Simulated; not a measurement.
**AlCu: moving Al off its site**

AlCu, Pm-3m, a = 2.956 Å. The structure is a Materials Project entry; whether it is the stable form wasn't checked. The program: PBEsol, PAW, 420 eV, Γ-centred 20×20×20 mesh on 2 atoms, Gaussian smearing 0.15 eV; no spin polarisation.

```
CELL_PARAMETERS angstrom
2.95600 0.00000 0.00000
0.00000 2.95600 0.00000
0.00000 0.00000 2.95600
ATOMIC_POSITIONS crystal
Al 0.00000 0.00000 0.00000
Cu 0.50000 0.50000 0.50000
```

Atom 1 (Al) moves by x along the unit vector (0.577, 0.577, 0.577), with its periodic images; all else is held. y is the free energy of the cell over the start, F the force along the path summed over the moved atoms. Symmetry makes y even in x.

```
 x (Å) y (meV) F (eV/Å)
-0.200        ?         ?
-0.100     22.6      0.46
 0.000      0.0      0.00
 0.025      1.4     -0.11
 0.050      5.6     -0.22
 0.075     12.6     -0.34
 0.125     35.5     -0.58
 0.150     51.6     -0.71
 0.175     70.9     -0.84
```

Fit y = c2 x² + c4 x⁴ to the energies of the other rows, give the force constant, and predict energy and force of the missing row.

Least squares on the rows shown. y = 2230 x² + 2799 x⁴. The force constant is 2 c2 = 4.46 eV/Å² (for all images moving together, not for a lone atom). With two atoms in a cubic cell this is the optical mode at Γ (in a metal it hangs on mesh and smearing): ω = 521.5 √(2 c2/μ) = 253 cm⁻¹ for μ = 18.94 u. The force −dy/dx at the missing row is 0.98 eV/Å (computed 0.98). At x = -0.200 the fit asked for gives 93.7 meV. The run gave 93.7 meV, the same to the digits shown.

Run times: 8 of the runs behind this (PBEsol single point; inputs of 2 atoms) took 6.1 to 9.8 s of wall time each (median 7.2 s), on 1 to 2 threads of AMD EPYC (Zen 3) or AMD EPYC 9R45 (Zen 5). Launch command of the longest: `dft run input.yaml --threads 1 --pin off --max-ram 2560MiB --backend cpu --events-out ev --progress --plain --runs-dir out`. The hosts were shared, so the times are rough. The program was a development build.
